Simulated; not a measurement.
# How far is PAW off for CuI?

```yaml
crystal:
  lattice:
    - [4.31000, 0.00000, 0.00000]
    - [-2.15500, 3.73257, 0.00000]
    - [0.00000, 0.00000, 7.09000]
  atoms:
    - { symbol: Cu, position: [0.33333, 0.66667, 0.00000] }
    - { symbol: Cu, position: [0.66667, 0.33333, 0.50000] }
    - { symbol: I, position: [0.33333, 0.66667, 0.38500] }
    - { symbol: I, position: [0.66667, 0.33333, 0.88500] }
```

Atoms are numbered in the order listed.

The cell is COD entry 9008867, as deposited and not checked against the literature; nothing was relaxed.

Spin–orbit coupling is left out, though it moves levels of the heavy atoms by tenths of an eV or more.

All numbers are computed: DFT, PBE, PAW with the program's default frozen-core files, scalar-relativistic; DFT, PBE, all-electron PAW with datasets made for the crystal, scalar-relativistic; DFT, PBE, all-electron LAPW, scalar-relativistic.

For PAW: a Γ-centred 11×11×6 k mesh, Fermi–Dirac smearing of 0.03 eV, cutoff 420 eV, no spin polarisation. The crystal-made all-electron datasets (AE datasets) take a cutoff of 220 eV at this cell. LAPW targets a basis error of 1 meV/atom. The runs share mesh, smearing and spin set-up. Plane-wave (PAW) pressures include the program's estimate of the Pulay term.

Stress and pressure are positive in compression.

Levels count from the top of the valence band.

| quantity | PAW | AE datasets | LAPW |
| --- | --- | --- | --- |
| pressure (GPa) | -0.42 | -0.41 | -0.40 |
| stress xx (GPa) | -0.13 | -0.12 | -0.12 |
| stress zz (GPa) | -0.99 | -0.99 | -0.98 |
| force on Cu1, z (eV/Å) | 0.146 | 0.146 | 0.146 |
| force on I3, z (eV/Å) | -0.146 | -0.146 | -0.146 |
| band gap (eV) | 1.102 | 1.102 | 1.102 |
| highest filled level at L (eV) | -1.098 | -1.098 | -1.098 |
| lowest empty level at L (eV) | 2.542 | 2.542 | 2.542 |
| highest filled level at Γ (eV) | 0.000 | 0.000 | 0.000 |
| lowest empty level at Γ (eV) | 1.102 | 1.102 | 1.102 |
| highest filled level at H (eV) | -1.031 | -1.031 | -1.031 |
| lowest empty level at H (eV) | 3.219 | 3.220 | 3.220 |

Timing: 3 timed runs behind this (inputs of 4 atoms) took 79 s to 6.3 min of wall time each, on one thread of Intel Xeon Platinum 8488C (Sapphire Rapids), where recorded. Launch command of the longest: `dft run input.yaml --threads 1 --pin off --max-ram 3072MiB --backend cpu --events-out ev --progress --plain --runs-dir out`. Some hosts were shared with other jobs. The program was a development build.
